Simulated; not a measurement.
Crystal: BaAs2Ru2.

```xyz
5
Lattice="-2.0856 2.0856 6.2125 2.0856 -2.0856 6.2125 2.0856 2.0856 -6.2125" Properties=species:S:1:pos:R:3 pbc="T T T"
Ba    0.0000    0.0000    0.0000
Ru    2.0856    0.0000    3.1062
Ru    0.0000    2.0856    3.1062
As    0.0000    0.0000    4.3317
As    0.0000    0.0000    8.0932
```

The cell is a database's computed one.

Base run:

```yaml
Program: an electronic-structure code
Functional: BLYP
Potentials_or_basis: built-in PAW
Cutoff: 420 eV
Density_cutoff: 1680 eV
k_mesh: 9 × 9 × 9
Occupations: fermi-dirac, width 0.05 eV
Spin: no spin polarisation
```

Its results: band gap on the k mesh none (metal or under the smearing width); pressure 7.6 GPa; largest force 0.788 eV/Å.

The run is repeated on the same cell with these changes: functional from BLYP to PBEsol. What comes out?

Band gap on the k mesh none (metal or under the smearing width); pressure -3.0 GPa; largest force 0.060 eV/Å.

PBEsol binds more tightly than BLYP, so the same cell stands under less pressure.

Caveats: the PAW data sets come from PBE, with cores solved anew for the run's functional, which leaves a small shift of forces and pressure; the potentials were made for another functional, which shifts forces and pressure (some runs).

Not every run made on this cell is shown here.

Wall time of the runs with 5 atoms in the input: BLYP band structure, 6.4 s; PBEsol band structure, 7.2 s. They ran on 2 threads of AMD EPYC 9R45 (Zen 5). The times give a sense of scale, and aren't a controlled comparison. The hosts were shared with other jobs. The program was a development build.
